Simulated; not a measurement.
# CdS: the γ surface of a lattice plane

Aim: map the energy of CdS (P6_3mc, No. 186; 8 atoms in the cell) over two coordinates, and find its wells, ridges and stiffness.

Computed with an electronic-structure code (DFT PBE, scalar-relativistic, plane waves, PAW, unless a step's input says otherwise).

6 further runs of the same task are left out: 6 set aside as unsound or not needed.

**Measured values to compare with.**

A printed reference work, data compilation reports, for a bulk crystal of CdS at 300 K: lattice constant a 4.1354 ± 0.0008 Å; lattice constant c 6.712 ± 0.0007 Å.

The runs below are set against these values where they give the same quantity.

**1. Starting point**

The structure is hexagonal, space group P6_3mc (No. 186). The conventional cell has a = 4.135 Å, b = 4.135 Å, c = 6.749 Å, α = 90.00°, β = 90.00°, γ = 120.00°. Around Cd (site symmetry 3m) lie 4 S at 2.51 to 2.60 Å. S (site symmetry 3m) has 4 Cd at 2.51 to 2.60 Å as nearest neighbours.

Coordinates:

```cif
data_structure
_symmetry_space_group_name_H-M 'P 1'
_symmetry_Int_Tables_number 1
_cell_length_a 4.1348
_cell_length_b 4.1348
_cell_length_c 6.7490
_cell_angle_alpha 90.000
_cell_angle_beta 90.000
_cell_angle_gamma 120.000
_cell_volume 99.93
loop_
_atom_site_label
_atom_site_type_symbol
_atom_site_fract_x
_atom_site_fract_y
_atom_site_fract_z
_atom_site_occupancy
Cd1 Cd 0.33333 0.66667 0.00000 1
Cd2 Cd 0.66667 0.33333 0.50000 1
S1 S 0.33333 0.66667 0.38500 1
S2 S 0.66667 0.33333 0.88500 1
```

The structure comes from the Crystallography Open Database.

**2. Quick check of gap, pressure and forces**

input.yaml reads:

```yaml
crystal:
  lattice:
    - [4.1347992034, 0.0, 0.0]
    - [-2.0673996017, 3.5808411497, 0.0]
    - [0.0, 0.0, 6.749]
  atoms:
    - { symbol: Cd, position: [0.3333333333, 0.6666666667, 0.0] }
    - { symbol: Cd, position: [0.6666666667, 0.3333333333, 0.5] }
    - { symbol: S, position: [0.3333333333, 0.6666666667, 0.385] }
    - { symbol: S, position: [0.6666666667, 0.3333333333, 0.885] }
basis:
  ecutwfc: 420
kpoints:
  mp_grid: { grid: [6, 6, 4] }
hamiltonian:
  xc: pbe
scf:
  occupations: { method: gaussian, width: 0.1 }
output:
  forces: true
  stress: true
  eigenvalues: true
```

Run with:

```console
$ dft run input.yaml --threads 2 --pin off --max-ram 4096MiB --backend cpu --events-out ev --progress --plain --runs-dir out
```

What it wrote, cut to the lines that bear on the results:

```text
[...]
SCF converged after 6 iterations
Free energy (F): -18315.612253 eV
[...]
E sigma→0 (E₀):  -18315.612253 eV
Fermi energy:    7.421354 eV
[...]
--- Forces (eV/Å), atoms counted from 1 ---
  atom   1  Cd     0.00000000     0.00000000     0.26127449
  atom   2  Cd    -0.00000000    -0.00000000     0.26127449
  atom   3  S      0.00000000     0.00000000    -0.26127141
  atom   4  S     -0.00000000    -0.00000000    -0.26127141
[...]
--- Stress (GPa, compression-positive) ---
        3.281586       0.000000      -0.000000
        0.000000       3.281586       0.000000
       -0.000000       0.000000       1.027424
  P = ⅓ Tr σ = 2.5302 GPa (25.302 kbar)
--- Band table (eV; the first three rows and the last of 21) ---
[...]
```

It took 2.2 s on 2 threads of Arm Neoverse V2, shared host; peak memory 0.34 GiB.

The probe gives pressure 2.5 GPa, largest force 0.26 eV/Å, gap on this mesh 1.23 eV. By this gap the next run takes a mesh of 9×9×4 and a smearing of 0.02 eV.

**3. The relaxation**

Changes to input.yaml since step 2:

```diff
@@ -13,3 +13,3 @@
 kpoints:
-  mp_grid: { grid: [6, 6, 4] }
+  mp_grid: { grid: [9, 9, 4] }
 hamiltonian:
@@ -17,3 +17,3 @@
 scf:
-  occupations: { method: gaussian, width: 0.1 }
+  occupations: { method: gaussian, width: 0.02 }
 output:
@@ -22 +22,10 @@
   eigenvalues: true
+  write_density: true
+  write_potential: true
+  elf: true
+  volumetric_format: npy
+relax:
+  adjacent_minimum: "off"
+  f_tol: 0.005
+  max_steps: 80
+  cell: { stress_tol: 0.05 }
```

Run with:

```console
$ dft run input.yaml --threads 2 --pin off --max-ram 4096MiB --backend cpu --events-out ev --progress --plain --runs-dir out
```

What it wrote:

```text
Warning: RAYON_NUM_THREADS=2 ignored (pool sized by the plan → 2); use --threads N
Engine: dft, aarch64-unknown-linux-gnu
Pseudopotentials: kind: paw
Pseudopotential: Cd, paw, valence charge 20, recommended cutoff 420 eV (normal), Cd.paw
Pseudopotential: S, paw, valence charge 6, recommended cutoff 420 eV (normal), S.paw
Functional definition: PBE
  parameter kappa = 0.804
  parameter beta = 0.06672455060314922
  exchange = pbe_x(kappa = kappa, mu = beta*pi^2/3)
  correlation = pbe_c(beta = beta)
Crystal: 4 atoms, lattice volume = 99.926 Å³
Basis set: ecut = 420 eV, 1967 PW (Γ), exchange–correlation on 60×60×96 points (8 copies of the dense FFT grid, shifted against one another)
Bands: 32, of which v1, the nominal top of the filled ones, is band 26 counted from 1 (25 counted from 0)
Symmetry: 12 space group operations
Space group: P63mc (ITA 186), of the structure as read, at distance tolerance 4.6e-5 Å
k-points: 36 of 324 (time reversal used)
Non-local potential: Cd, projectors of the file, l = 0: 3, l = 1: 2, l = 2: 2, l = 3: 1
Non-local potential: S, projectors of the file, l = 0: 2, l = 1: 2, l = 2: 2
PAW form: soft (Blöchl's): semilocal exchange-correlation on the pseudo side does not see the compensation charge
PAW one-centre angular grid: Cd, 590 points (default); XC on 64 Gauss nodes
PAW one-centre angular grid: S, 110 points (default); XC on 64 Gauss nodes
Initial density: superposition of atomic densities (neutral atoms: chi_scale 0, normalization atom), corrected by the library's trained network
Initial wavefunctions: pseudopotential atomic-orbital guess
Functional: x = pbe(κ = 0.804, μ = 0.2195149727645171), c = pbe(β = 0.06672455060314922)
SCF iter   1: F=—  HF=-18315.613019 eV  |F-HF|=—  |Δ(HF+E_count)|=         —  Δρ=6.20e-4  dr2=4.39e-4  ethr=1.77e-3  ⟨swp⟩=6.3  Hψ=4770  notcnv=0
preconditioner: auto → Resta (q_TF=auto, 2.447 Å⁻¹)  ε∞=4.7  [insulator: Δε(μ)=1.220 eV  Ē_g=11.650 eV  σ=0.020 eV  W_gap=1.00  n_scr=22 (ndim 8)  ℏωp=22.3 eV  f_vac=0.129  D(μ)=0.00/eV (n_scr^D=0)  ε∞_Penn≈4.7]
SCF iter   2: F=—  HF=-18315.614562 eV  |F-HF|=—  |Δ(HF+E_count)|=   1.54e-3  Δρ=3.12e-4  dr2=1.13e-4  ethr=8.45e-7  ⟨swp⟩=2.8  Hψ=2460  notcnv=0  defer=13
SCF iter   3: F=—  HF=-18315.614629 eV  |F-HF|=—  |Δ(HF+E_count)|=   6.72e-5  Δρ=1.10e-4  dr2=9.41e-6  ethr=2.17e-7  ⟨swp⟩=2.0  Hψ=1737  notcnv=0  defer=13
SCF iter   4: F=—  HF=-18315.614568 eV  |F-HF|=—  |Δ(HF+E_count)|=   6.14e-5  Δρ=4.56e-5  dr2=1.79e-6  ethr=1.81e-8  ⟨swp⟩=2.0  Hψ=1737  notcnv=0  defer=13
SCF iter   5: F=—  HF=-18315.614571 eV  |F-HF|=—  |Δ(HF+E_count)|=   3.41e-6  Δρ=9.74e-6  dr2=1.17e-7  ethr=3.45e-9  ⟨swp⟩=2.0  Hψ=1737  notcnv=0  defer=13
SCF iter   6: F=-18315.614571 eV  HF=-18315.614571 eV  |F-HF|=8.70e-9  |Δ(HF+E_count)|=   1.42e-7  Δρ=3.43e-6  dr2=1.67e-8  ethr=1.92e-10  ⟨swp⟩=11.1  Hψ=7415  notcnv=0
SCF 1 converged in 6 iterations: F = -18315.614571 eV  dr2 = 1.67e-8
relax step   1: F+E_penalty+E_count = -18315.61457124 eV  Δ(F+E_penalty+E_count) = +0.000e0 eV  max|allowed force component| = 2.602e-1 eV/Å  Δτ_max = 0.0000 Å  P = +2.526 GPa  Ω = 99.926 Å³  (6 SCF iters, dr2 threshold 1.00e-7 eV, accepted)
Crystal: 4 atoms, lattice volume = 104.064 Å³
Basis set: ecut = 420 eV, 1985 PW (Γ), exchange–correlation on 60×60×96 points (8 copies of the dense FFT grid, shifted against one another)
Initial density: handed on by an earlier stage of this run
Initial wavefunctions: those handed on with the density
iter 1 solved again at ethr=4.81e-6 eV; its pass at ethr=3.10e-3 eV (dr2=2.50e-3 eV) is discarded
SCF iter   1: F=—  HF=-18315.658688 eV  |F-HF|=—  |Δ(HF+E_count)|=         —  Δρ=1.49e-3  dr2=2.61e-3  ethr=4.81e-6  ⟨swp⟩=2.4  Hψ=6238  notcnv=0
preconditioner: auto → Resta (q_TF=auto, 2.430 Å⁻¹)  ε∞=4.6  [insulator: Δε(μ)=1.122 eV  Ē_g=11.480 eV  σ=0.020 eV  W_gap=1.00  n_scr=22 (ndim 8)  ℏωp=21.8 eV  f_vac=0.144  D(μ)=0.00/eV (n_scr^D=0)  ε∞_Penn≈4.6]
SCF iter   2: F=—  HF=-18315.658126 eV  |F-HF|=—  |Δ(HF+E_count)|=   5.61e-4  Δρ=7.17e-4  dr2=6.52e-4  ethr=4.81e-6  ⟨swp⟩=2.2  Hψ=1406  notcnv=0
SCF iter   3: F=—  HF=-18315.658103 eV  |F-HF|=—  |Δ(HF+E_count)|=   2.32e-5  Δρ=2.40e-4  dr2=8.25e-5  ethr=1.25e-6  ⟨swp⟩=2.3  Hψ=1499  notcnv=0
SCF iter   4: F=—  HF=-18315.658028 eV  |F-HF|=—  |Δ(HF+E_count)|=   7.46e-5  Δρ=1.04e-4  dr2=1.32e-5  ethr=1.59e-7  ⟨swp⟩=2.0  Hψ=1730  notcnv=0
SCF iter   5: F=—  HF=-18315.658038 eV  |F-HF|=—  |Δ(HF+E_count)|=   9.97e-6  Δρ=3.12e-5  dr2=1.06e-6  ethr=2.53e-8  ⟨swp⟩=2.0  Hψ=1753  notcnv=0
SCF iter   6: F=-18315.658042 eV  HF=-18315.658042 eV  |F-HF|=2.19e-7  |Δ(HF+E_count)|=   3.42e-6  Δρ=6.80e-6  dr2=6.65e-8  ethr=7.69e-10  ⟨swp⟩=10.9  Hψ=8238  notcnv=0
SCF 2 converged in 6 iterations: F = -18315.658042 eV  dr2 = 6.65e-8
relax step   2: F+E_penalty+E_count = -18315.65804193 eV  Δ(F+E_penalty+E_count) = -4.347e-2 eV  max|allowed force component| = 1.120e-1 eV/Å  Δτ_max = 0.0120 Å  P = +0.064 GPa  Ω = 104.064 Å³  energy of the carried Pulay correction = -9.185e-4 eV  (6 SCF iters, dr2 threshold 4.00e-7 eV, accepted)
Crystal: 4 atoms, lattice volume = 104.276 Å³
iter 1 solved again at ethr=6.33e-7 eV; its pass at ethr=3.10e-3 eV (dr2=3.29e-4 eV) is discarded
SCF iter   1: F=—  HF=-18315.661145 eV  |F-HF|=—  |Δ(HF+E_count)|=         —  Δρ=8.01e-4  dr2=3.77e-4  ethr=6.33e-7  ⟨swp⟩=2.5  Hψ=5394  notcnv=0
preconditioner: auto → Resta (q_TF=auto, 2.430 Å⁻¹)  ε∞=4.6  [insulator: Δε(μ)=1.116 eV  Ē_g=11.470 eV  σ=0.020 eV  W_gap=1.00  n_scr=22 (ndim 8)  ℏωp=21.8 eV  f_vac=0.141  D(μ)=0.00/eV (n_scr^D=0)  ε∞_Penn≈4.6]
SCF iter   2: F=—  HF=-18315.661002 eV  |F-HF|=—  |Δ(HF+E_count)|=   1.43e-4  Δρ=4.15e-4  dr2=9.69e-5  ethr=6.33e-7  ⟨swp⟩=2.5  Hψ=1671  notcnv=0
SCF iter   3: F=—  HF=-18315.660995 eV  |F-HF|=—  |Δ(HF+E_count)|=   7.07e-6  Δρ=6.61e-5  dr2=5.65e-6  ethr=1.86e-7  ⟨swp⟩=2.1  Hψ=1581  notcnv=0
SCF iter   4: F=—  HF=-18315.660997 eV  |F-HF|=—  |Δ(HF+E_count)|=   1.80e-6  Δρ=2.67e-5  dr2=6.88e-7  ethr=1.09e-8  ⟨swp⟩=2.3  Hψ=1745  notcnv=0
SCF iter   5: F=-18315.660997 eV  HF=-18315.660997 eV  |F-HF|=6.59e-8  |Δ(HF+E_count)|=   1.52e-7  Δρ=1.01e-5  dr2=9.63e-8  ethr=7.69e-10  ⟨swp⟩=8.9  Hψ=7466  notcnv=0
SCF 3 converged in 5 iterations: F = -18315.660997 eV  dr2 = 9.63e-8
relax step   3: F+E_penalty+E_count = -18315.66099684 eV  Δ(F+E_penalty+E_count) = -2.955e-3 eV  max|allowed force component| = 3.780e-2 eV/Å  Δτ_max = 0.0103 Å  P = -0.059 GPa  Ω = 104.276 Å³  energy of the carried Pulay correction = -9.644e-4 eV  (5 SCF iters, dr2 threshold 4.00e-7 eV, accepted)
Crystal: 4 atoms, lattice volume = 104.164 Å³
iter 1 solved again at ethr=2.01e-7 eV; its pass at ethr=3.10e-3 eV (dr2=1.05e-4 eV) is discarded
SCF iter   1: F=—  HF=-18315.661510 eV  |F-HF|=—  |Δ(HF+E_count)|=         —  Δρ=4.47e-4  dr2=1.12e-4  ethr=2.01e-7  ⟨swp⟩=2.5  Hψ=5500  notcnv=0
preconditioner: auto → Resta (q_TF=auto, 2.430 Å⁻¹)  ε∞=4.6  [insulator: Δε(μ)=1.113 eV  Ē_g=11.474 eV  σ=0.020 eV  W_gap=1.00  n_scr=22 (ndim 8)  ℏωp=21.8 eV  f_vac=0.139  D(μ)=0.00/eV (n_scr^D=0)  ε∞_Penn≈4.6]
SCF iter   2: F=—  HF=-18315.661498 eV  |F-HF|=—  |Δ(HF+E_count)|=   1.22e-5  Δρ=2.34e-4  dr2=3.07e-5  ethr=2.01e-7  ⟨swp⟩=2.1  Hψ=1664  notcnv=0
SCF iter   3: F=—  HF=-18315.661437 eV  |F-HF|=—  |Δ(HF+E_count)|=   6.05e-5  Δρ=3.47e-5  dr2=1.81e-6  ethr=5.91e-8  ⟨swp⟩=2.3  Hψ=1686  notcnv=0
SCF iter   4: F=-18315.661438 eV  HF=-18315.661438 eV  |F-HF|=9.87e-8  |Δ(HF+E_count)|=   6.72e-7  Δρ=8.13e-6  dr2=7.93e-8  ethr=1.72e-10  ⟨swp⟩=6.0  Hψ=7000  notcnv=0
SCF 4 converged in 4 iterations: F = -18315.661438 eV  dr2 = 7.93e-8
relax step   4: F+E_penalty+E_count = -18315.66143805 eV  Δ(F+E_penalty+E_count) = -4.412e-4 eV  max|allowed force component| = 7.632e-4 eV/Å  Δτ_max = 0.0057 Å  P = -0.005 GPa  Ω = 104.164 Å³  energy of the carried Pulay correction = -9.402e-4 eV  (4 SCF iters, dr2 threshold 8.93e-8 eV, accepted)
Initial wavefunctions: pseudopotential atomic-orbital guess (no wavefunctions were taken with the density)
iter 1 solved again at ethr=1.08e-7 eV; its pass at ethr=3.10e-3 eV (dr2=5.63e-5 eV) is discarded
SCF iter   1: F=—  HF=-18315.662356 eV  |F-HF|=—  |Δ(HF+E_count)|=         —  Δρ=8.45e-5  dr2=1.37e-6  ethr=1.08e-7  ⟨swp⟩=3.0  Hψ=7828  notcnv=0
preconditioner: auto → Resta (q_TF=auto, 2.430 Å⁻¹)  ε∞=4.6  [insulator: Δε(μ)=1.112 eV  Ē_g=11.474 eV  σ=0.020 eV  W_gap=1.00  n_scr=22 (ndim 8)  ℏωp=21.8 eV  f_vac=0.139  D(μ)=0.00/eV (n_scr^D=0)  ε∞_Penn≈4.6]
SCF iter   2: F=—  HF=-18315.662320 eV  |F-HF|=—  |Δ(HF+E_count)|=   3.65e-5  Δρ=3.91e-5  dr2=3.65e-7  ethr=2.64e-9  ⟨swp⟩=2.1  Hψ=1941  notcnv=0
SCF iter   3: F=—  HF=-18315.662320 eV  |F-HF|=—  |Δ(HF+E_count)|=   5.25e-7  Δρ=1.09e-5  dr2=3.49e-8  ethr=7.02e-10  ⟨swp⟩=2.9  Hψ=1802  notcnv=0
SCF iter   4: F=—  HF=-18315.662320 eV  |F-HF|=—  |Δ(HF+E_count)|=   4.74e-8  Δρ=1.34e-6  dr2=2.88e-9  ethr=6.72e-11  ⟨swp⟩=2.3  Hψ=1803  notcnv=0
SCF iter   5: F=—  HF=-18315.662320 eV  |F-HF|=—  |Δ(HF+E_count)|=   4.97e-9  Δρ=3.64e-7  dr2=2.42e-10  ethr=5.53e-12  ⟨swp⟩=2.2  Hψ=1644  notcnv=0
SCF iter   6: F=-18315.662320 eV  HF=-18315.662320 eV  |F-HF|=1.46e-11  |Δ(HF+E_count)|=  4.62e-10  Δρ=1.29e-7  dr2=1.47e-11  ethr=1.00e-12  ⟨swp⟩=6.0  Hψ=4940  notcnv=0
SCF 5 converged in 6 iterations: F = -18315.662320 eV  dr2 = 1.47e-11
relax step   5: F+E_penalty+E_count = -18315.66232025 eV  Δ(F+E_penalty+E_count) = -8.822e-4 eV  max|allowed force component| = 7.854e-4 eV/Å  Δτ_max = 0.0000 Å  P = -0.010 GPa  Ω = 104.164 Å³  stress off target by 1.30e-2 GPa  SCF on the basis re-selected at this cell (its energy is not comparable with the rows above)  (6 SCF iters)
basis re-selected at this cell: Δ(F+E_penalty+E_count) = -8.822e-4 eV, ΔP = -0.005 GPa vs the last step (what re-selecting the basis moved, of the pressure what is left beyond the Pulay correction that the steps carried, after the strain that the cell walked since its last selection, with what the two solves' SCF thresholds leave and, on support functions, any second-order correction that the steps lacked; it is no measure of the basis error at this ecutwfc). This SCF's stress stands 1.30e-2 GPa from its target on what of the cell is left free (relax.cell.stress_tol is 5.00e-2 GPa) and its largest allowed force component is 7.85e-4 eV/Å (relax.f_tol is 5.00e-3 eV/Å): within both
SCF converged after 6 iterations
Free energy (F): -18315.662320 eV
Harris-Foulkes:  -18315.662320 eV  (|F-HF|=1.46e-11)
Internal energy: -18315.662320 eV  (E = F + TS)
E sigma→0 (E₀):  -18315.662320 eV
Fermi energy:    6.797856 eV
--- Per-component energies (eV) ---
  E_band       = -1041.663723
  E_kinetic    = 1221.711342
  E_local      = -8178.017168  (includes V_loc(G=0)·N_el)
  E_nonlocal   = 124.440742
  E_hartree    = 3749.121977
  E_xc         = -546.792486
  E_vxc        = -616.857727  (∫ρ·V_xc dr)
  E_paw        = -9367.864249  (= ΣΔE_a)
  E_vpaw       = -1091.184577  (= ΣTr[D̂ρ^β])
  E_aug_tail   = 0.000030  (compensation charges beyond the density's cutoff)
  E_ewald      = -5318.262509
  E_smearing   = -0.000000  (= −TS)
  E_closure    = 0.000000  (closes the sum)
  Σ components = -18315.662320   (vs F -18315.662320, Δ=0.00e0)
--- Forces (eV/Å), atoms counted from 1 ---
  atom   1  Cd     0.00000000     0.00000000     0.00078529
  atom   2  Cd    -0.00000000    -0.00000000     0.00078529
  atom   3  S      0.00000000     0.00000000    -0.00078561
  atom   4  S      0.00000000    -0.00000000    -0.00078561
  max |Σ_I F_I| component: 6.33e-7 eV/Å
--- Stress (GPa, compression-positive) ---
       -0.013037       0.000000      -0.000000
        0.000000      -0.013037       0.000000
       -0.000000       0.000000      -0.004812
  P = ⅓ Tr σ = -0.0103 GPa (-0.103 kbar)
--- Band table (eV; the first three rows and the last of 36) ---
  k-point 0: bands = ["-94.9697", "-94.9697", "-56.0417", "-56.0416", "-56.0416", "-56.0415", "-56.0415", "-56.0412", "-5.8415", "-5.4521", "-1.2991", "-1.2942", "-1.2942", "-1.2197", "-1.2197", "-0.9291", "-0.9291", "-0.8494", "-0.8494", "-0.5411", "2.1494", "5.5489", "5.5489", "6.2042", "6.2415", "6.2415", "7.3539", "8.9750", "12.7093", "12.7093", "13.0035", "13.7621"]
  k-point 1: bands = ["-94.9697", "-94.9697", "-56.0417", "-56.0416", "-56.0416", "-56.0415", "-56.0415", "-56.0413", "-5.7831", "-5.5070", "-1.2861", "-1.2861", "-1.2541", "-1.2336", "-1.2336", "-0.9150", "-0.9150", "-0.8586", "-0.8586", "-0.7655", "2.6953", "5.2361", "5.6448", "5.6448", "6.1342", "6.1342", "8.2304", "9.0421", "12.5225", "12.7781", "12.7781", "13.1902"]
  k-point 2: bands = ["-94.9697", "-94.9697", "-56.0415", "-56.0415", "-56.0415", "-56.0415", "-56.0415", "-56.0415", "-5.6434", "-5.6434", "-1.2627", "-1.2627", "-1.2627", "-1.2627", "-1.0842", "-1.0842", "-0.8844", "-0.8844", "-0.8844", "-0.8844", "3.8854", "3.8854", "5.8838", "5.8838", "5.8838", "5.8838", "8.9958", "8.9958", "12.3559", "12.3559", "13.0472", "13.0472"]
  k-point 35: bands = ["-94.9697", "-94.9697", "-56.0419", "-56.0419", "-56.0418", "-56.0418", "-56.0414", "-56.0414", "-5.3617", "-5.3617", "-1.1296", "-1.1296", "-1.1163", "-1.1163", "-0.9207", "-0.9207", "-0.9140", "-0.9140", "-0.4050", "-0.4050", "2.4463", "2.4463", "4.0038", "4.0038", "5.2175", "5.2175", "10.5463", "10.5463", "12.3450", "12.3450", "12.6151", "12.6151"]
--- Relaxed structure (4 steps of the walk, 4 accepted, 1 SCFs on fresh bases) ---
  F+E_penalty+E_count = -18315.66232025 eV   max|allowed force component| = 7.854e-4 eV/Å   (the final SCF, on the basis selected at the relaxed cell)
  cell:  # Å, volume = 104.1642 Å³
    - [4.197161290491636, -1.1539304157954023e-18, -2.0464526299268185e-18]
    - [-2.098580645245818, 3.6348483013464343, 1.02322631496341e-18]
    - [-3.3403094370347494e-18, 2.296274363428054e-33, 6.827730871518253]
  atoms:
    - { symbol: Cd, position: [0.3333333333333333, 0.6666666666666666, 0.004156508202226743] }
    - { symbol: Cd, position: [0.6666666666666666, 0.3333333333333333, 0.5041565082022268] }
    - { symbol: S, position: [0.3333333333333333, 0.6666666666666666, 0.3808434917977733] }
    - { symbol: S, position: [0.6666666666666666, 0.3333333333333333, 0.8808434917977732] }
```

It took 23 s on 2 threads of Arm Neoverse V2, shared host; peak memory 0.4 GiB.

Relaxation path:

```
step  E - E(step 1) (eV/cell)  largest force component (eV/Å)  pressure (GPa)  volume (Å³)
   1                   0.0000                          0.2602            2.53        99.93
   2                  -0.0435                          0.1120            0.06       104.06
   3                  -0.0464                          0.0378           -0.06       104.28
   4                  -0.0469                          0.0008           -0.01       104.16
   5                  -0.0477                          0.0008           -0.01       104.16
```

Step 1 is the start. Step 5 repeats the geometry before it on a plane-wave basis chosen anew for that cell, so its energy need not be comparable with the rows above.

|  | before | after | change |
| --- | --- | --- | --- |
| a (Å) | 4.135 | 4.197 | +1.5 % |
| b (Å) | 4.135 | 4.197 | +1.5 % |
| c (Å) | 6.749 | 6.828 | +1.2 % |
| volume (Å³/atom) | 24.98 | 26.04 | +4.2 % |
| shortest distance (Å) | 2.510 | 2.565 | +2.2 % |
| space group (0.01 Å) | P6_3mc | P6_3mc | same |

Forces and stress were held to the start's 12 operations: a distortion of lower symmetry was not tested.

Density in a lattice plane of the grid's cell (edges 4.20 and 6.83 Å, at 0.333 of the third edge), which holds Cd and S.

Values in e/Å³, 12 rows by 8 columns:
```
 0.20  0.13  0.13  0.29  0.97  0.66  0.98  0.71
 0.14  0.06  0.07  0.23  0.87  0.87  1.04  0.61
 0.06  0.02  0.03  0.10  0.37  0.75  0.64  0.25
 0.04  0.02  0.02  0.07  0.21  0.45  0.37  0.15
 0.08  0.05  0.05  0.13  1.29  7.11  4.87  0.55
 0.16  0.13  0.13  0.24  3.70 22.00 15.11  1.32
 0.20  0.23  0.22  0.21  1.04  5.52  3.80  0.49
 0.14  0.20  0.18  0.12  0.14  0.25  0.21  0.12
 0.06  0.09  0.09  0.05  0.04  0.03  0.03  0.04
 0.04  0.06  0.06  0.04  0.03  0.03  0.03  0.03
 0.08  0.12  0.11  0.08  0.10  0.13  0.12  0.09
 0.16  0.19  0.18  0.19  0.43  0.76  0.67  0.32
```
Columns run along the first of these edges and rows up along the second, over one cell in 8 and 12 even steps from the bottom left corner. Atoms in the plane (fractional): Cd at (0.67, 0.50), S at (0.67, 0.88).

ELF in the same plane.

Ten even steps from '0' (0.01) to '9' (0.87):
```
31111489866997
41112699501798
51012699511798
41002589999997
20001368999985
10000124454432
00000011121111
10000112455321
12221124688531
23553124799641
35775214677531
47776312444311
57776411222112
46665311111112
23443200000001
01111000000000
01110000000000
11111112344321
11111136788752
11111269999985
```
Columns run along the first of these edges and rows up along the second, over one cell in 14 and 20 even steps from the bottom left corner. Atoms in the plane (fractional): Cd at (0.67, 0.50), S at (0.67, 0.88).

Both are smooth fields of the valence electrons: close to the nuclei they are not physical.

Maxima of ELF outside the ion cores: 0.89 in the shell around S, 0.8 Å from S.

**4. Reference cell: the relaxed cell repeated 2 times**

input.yaml reads:

```yaml
crystal:
  lattice:
    - [-2.0985806452, -3.6348483013, 0.0]
    - [2.0985806452, -3.6348483013, 0.0]
    - [0.0, 0.0, 13.655461743]
  atoms:
    - { symbol: Cd, position: [0.6666666667, 0.6666666667, 0.0020782541] }
    - { symbol: Cd, position: [0.6666666667, 0.6666666667, 0.5020782541] }
    - { symbol: Cd, position: [0.3333333333, 0.3333333333, 0.2520782541] }
    - { symbol: Cd, position: [0.3333333333, 0.3333333333, 0.7520782541] }
    - { symbol: S, position: [0.6666666667, 0.6666666667, 0.1904217459] }
    - { symbol: S, position: [0.6666666667, 0.6666666667, 0.6904217459] }
    - { symbol: S, position: [0.3333333333, 0.3333333333, 0.4404217459] }
    - { symbol: S, position: [0.3333333333, 0.3333333333, 0.9404217459] }
basis:
  ecutwfc: 420
kpoints:
  mp_grid: { grid: [7, 7, 2] }
hamiltonian:
  xc: pbe
scf:
  occupations: { method: gaussian, width: 0.05 }
output:
  forces: true
  stress: true
  eigenvalues: true
```

Run with:

```console
$ dft run input.yaml --threads 2 --pin off --max-ram 4096MiB --backend cpu --events-out ev --progress --plain --runs-dir out
```

What it wrote, cut to the lines that bear on the results:

```text
Warning: RAYON_NUM_THREADS=2 ignored (pool sized by the plan → 2); use --threads N
[...]
[... 4 set-up lines as earlier in the session ...]
[...]
Crystal: 8 atoms, lattice volume = 208.328 Å³
[...]
  atom   5  S     -0.00000000     0.00000000    -0.00102776
  atom   6  S     -0.00000000     0.00000000    -0.00102776
  atom   7  S     -0.00000000    -0.00000000    -0.00102776
  atom   8  S     -0.00000000    -0.00000000    -0.00102776
[...]
--- Stress (GPa, compression-positive) ---
       -0.011090      -0.000000      -0.000000
       -0.000000      -0.011090       0.000000
        0.000000       0.000000      -0.008248
  P = ⅓ Tr σ = -0.0101 GPa (-0.101 kbar)
--- Band table (eV; the first three rows and the last of 16) ---
[...]
```

It took 6.2 s on 2 threads of Arm Neoverse V2, shared host; peak memory 0.49 GiB.

[end of part 1 of 3]
